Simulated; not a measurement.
SnS:

```
CELL_PARAMETERS angstrom
11.20000 0.00000 0.00000
0.00000 3.98700 0.00000
0.00000 0.00000 4.33400
ATOMIC_POSITIONS crystal
Sn 0.88060 0.75000 0.88020
Sn 0.61940 0.25000 0.38020
Sn 0.38060 0.75000 0.61980
Sn 0.11940 0.25000 0.11980
S 0.14920 0.75000 0.52070
S 0.35080 0.25000 0.02070
S 0.64920 0.75000 0.97930
S 0.85080 0.25000 0.47930
```

Base run:

```yaml
Program: an electronic-structure code
Functional: BLYP
Potentials_or_basis: built-in PAW
Cutoff: "420 eV (not typed: the program's choice for these potentials)"
k_mesh: 3 × 7 × 6
Occupations: fermi-dirac, width 0.05 eV
Spin: no spin polarisation
```

Its results: band gap on the k mesh 1.12 eV, indirect (least direct gap 1.22 eV); pressure 6.7 GPa; largest force 0.188 eV/Å.

**Question.** The run is repeated on the same cell with these changes: functional from BLYP to revPBE. What comes out?

**Answer.** Band gap on the k mesh 0.97 eV, indirect (least direct gap 1.05 eV); pressure 3.6 GPa; largest force 0.165 eV/Å.

Caveats: the k mesh misses the band edges, so the gap on the mesh is wider than the one along the path; spin-orbit coupling is left out, which moves the levels of the heavy elements; the PAW data sets come from PBE, with cores solved anew for the run's functional, which leaves a small shift of forces and pressure.

Wall times with 8 atoms in the input: BLYP band structure, 17 s; revPBE band structure, 18 s. They ran on 4 threads of Intel Xeon at 2.7 GHz. Launch command: `dft run input.yaml --threads 4 --pin off --max-ram 11264MiB --backend cpu --events-out ev --progress --plain --runs-dir out`. This isn't a like-for-like benchmark. The hosts were shared with other jobs. The program was a development build.
